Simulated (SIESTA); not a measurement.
SiTe2 under changes of volume

One of the cells (29.516 Å³/atom); the others are scaled copies at fixed shape and fractional positions:

```
CELL_PARAMETERS angstrom
3.80047 0.00000 0.00000
-1.90024 3.29130 0.00000
0.00000 0.00000 7.07909
ATOMIC_POSITIONS crystal
Te 0.66667 0.33333 0.22659
Te 0.33333 0.66667 0.77341
Si 0.00000 0.00000 0.00000
```

The cell comes from a database or a generator and needn't be the stable form of this composition.

| Property | Result |
| --- | --- |
| Program | SIESTA 5.4.2 |
| Functional | LDA |
| Potentials or basis | PseudoDojo 0.4 standard (LDA files) |
| Basis | DZP (energy shift 0.003 Ry; two zetas on semicore shells) |
| Grid cutoff | 500 Ry |
| Energy shift | 0.003 Ry |
| k mesh | 8 × 8 × 4 |
| Occupations | fermi-dirac, width 0.05 eV |
| Spin | no spin polarisation |

| volume (Å³/atom) | energy over the lowest point (meV/atom) | pressure (GPa) | largest force (eV/Å) |
| --- | --- | --- | --- |
| 27.745 | 6.53 | 2.3 | 0.787 |
| 28.336 | 0.81 | 0.9 | 0.589 |
| 28.926 | 0.00 | -0.4 | 0.408 |
| 29.516 | 3.59 | -1.5 | 0.239 |
| 30.107 | 11.11 | -2.5 | 0.084 |
| 30.697 | 22.09 | -3.4 | 0.059 |
| 31.287 | ? | ? | ? |

Task: What does the run at 31.287 Å³/atom give?

Result: Energy over the lowest point 36.18 meV/atom; pressure -4.2 GPa; largest force 0.192 eV/Å.

Worked out: A Birch-Murnaghan fit of order 3 (a polynomial in V^(-2/3)) to the other rows has its minimum at 28.73 Å³/atom with B0 = V·E''(V) = 60 GPa and B' = 4.6 at fixed shape and positions, which overstates the stiffness. It gives 36.19 meV/atom at 31.287 Å³/atom, against the run's 36.18, and -dE/dV = -4.2 GPa, against -4.2.

Energies are extrapolated to zero smearing.

Caveats: the basis of atomic orbitals isn't converged, which shifts pressures, moduli and gaps.

Timing: 7 timed runs behind this (LDA single point; inputs of 3 atoms) took 84 s to 1.8 min of wall time each (median 94 s), on one thread of Intel Xeon at 2.5 GHz (Skylake/Cascade Lake). Launch command of the longest: `siesta < SiTe2.fdf > SiTe2.out 2>&1`. The hosts were shared, so the times are rough.
